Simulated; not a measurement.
## TaMoW under changes of volume

One of the cells (16.472 Å³/atom); the others are scaled copies at fixed shape and fractional positions:

```
CELL_PARAMETERS angstrom
0.00000 2.28605 6.74685
1.60195 0.00000 6.74685
1.60195 2.28605 0.00000
ATOMIC_POSITIONS crystal
W 0.33609 0.33609 0.66391
Ta 0.66631 0.66631 0.33369
Mo 0.99760 0.99760 0.00240
```

The cell comes from a database or a generator and needn't be the stable form of this composition.

| Property | Result |
| --- | --- |
| Program | unnamed code |
| Functional | PBE |
| Potentials or basis | built-in PAW |
| Cutoff | 420 eV (not typed: the program's choice for these potentials) |
| k mesh | 10 × 10 × 10 |
| Occupations | fermi-dirac, width 0.05 eV |
| Spin | no spin polarisation |

```csv
volume (Å³/atom),energy over the lowest point (meV/atom),pressure (GPa),largest force (eV/Å)
15.484,?,?,?
15.813,30.84,13.5,0.162
16.143,9.46,7.4,0.107
16.472,0.00,1.9,0.057
16.801,1.32,-3.1,0.022
17.131,12.37,-7.5,0.032
17.460,32.18,-11.6,0.071
```

Problem. What does the run at 15.484 Å³/atom give?

Solution. Energy over the lowest point 65.43 meV/atom; pressure 20.2 GPa; largest force 0.222 eV/Å.

Worked out: A Birch-Murnaghan fit of order 3 (a polynomial in V^(-2/3)) to the other rows has its minimum at 16.59 Å³/atom with B0 = V·E''(V) = 254 GPa and B' = 4.1 at fixed shape and positions, which overstates the stiffness. It gives 65.34 meV/atom at 15.484 Å³/atom, against the run's 65.43, and -dE/dV = 20.2 GPa, against 20.2.

Energies are extrapolated to zero smearing.

Run times: 6 timed runs behind this (PBE single point; inputs of 3 atoms) took 7.9 to 12 s of wall time each (median 8 s), on 2 threads of Arm Neoverse V2. Launch command: `dft run input.yaml --threads 2 --pin off --max-ram 5120MiB --backend cpu --events-out ev --progress --plain --runs-dir out`. The hosts were shared, so the times are rough. The program was a development build.
